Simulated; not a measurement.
## Polymorphs of Te2Os

Computed with DFT PBE, scalar-relativistic, plane waves, PAW. Settings: cutoff 420 eV, Γ-centred meshes no coarser than 0.19 Å⁻¹ for metals and 0.3 Å⁻¹ for insulators (2π included), Gaussian smearing.

All energies are static (0 K, no zero-point motion). Only the structures computed here compete, so a lower one can exist. For metals, differences of a few meV/atom aren't resolved. Spin–orbit coupling is left out. No run is spin-polarised.

```json
{"#": "1", "started from": "database cell", "space group": "Pa-3 (No. 205)", "atoms": "12", "V (Å³/atom)": "22.6", "ΔE (meV/atom)": "0", "gap on mesh (eV)": "0.00"}
{"#": "2", "started from": "AlB2 type, changed", "space group": "P6/mmm (No. 191)", "atoms": "3", "V (Å³/atom)": "22.5", "ΔE (meV/atom)": "1611", "gap on mesh (eV)": "0.00"}
```

The lowest structure: Space group Pa-3 (No. 205), cubic, a = 6.472 Å. Te is coordinated by 3 Os at 2.68 Å and 1 Te at 2.87 Å; around Os lie 6 Te at 2.68 Å. Its energy against the elements is -0.05 eV/atom. Energies over the elements count from the lowest elemental structures computed at the same level, with no empirical corrections.

```cif
data_structure
_symmetry_space_group_name_H-M 'Pa-3'
_symmetry_Int_Tables_number 205
_cell_length_a 6.4717
_cell_length_b 6.4717
_cell_length_c 6.4717
_cell_angle_alpha 90.000
_cell_angle_beta 90.000
_cell_angle_gamma 90.000
_cell_volume 271.06
loop_
_atom_site_label
_atom_site_type_symbol
_atom_site_symmetry_multiplicity
_atom_site_Wyckoff_symbol
_atom_site_fract_x
_atom_site_fract_y
_atom_site_fract_z
_atom_site_occupancy
Te1 Te 8 c 0.37212 0.37212 0.37212 1
Os1 Os 4 a 0.00000 0.00000 0.00000 1
```

The second: Space group P6/mmm (No. 191), hexagonal, a = 5.088 Å, c = 3.014 Å. Around Te lie 5 Te at 2.94–3.01 Å and 6 Os at 3.30 Å; Os is coordinated by 2 Os at 3.01 Å and 12 Te at 3.30 Å.

Cost: 7 of the runs behind this (inputs of 2 to 12 atoms) needed 9.8 s to 2.6 min of wall time each (median 97 s), on one thread of Arm Neoverse V2 or Intel Xeon 6975P-C (Granite Rapids), where recorded. Launch command of the longest: `dft run input.yaml --threads 1 --pin off --max-ram 2560MiB --backend cpu --events-out ev --progress --plain --runs-dir out`. Some hosts were shared, so the times are rough. The program was a development build.
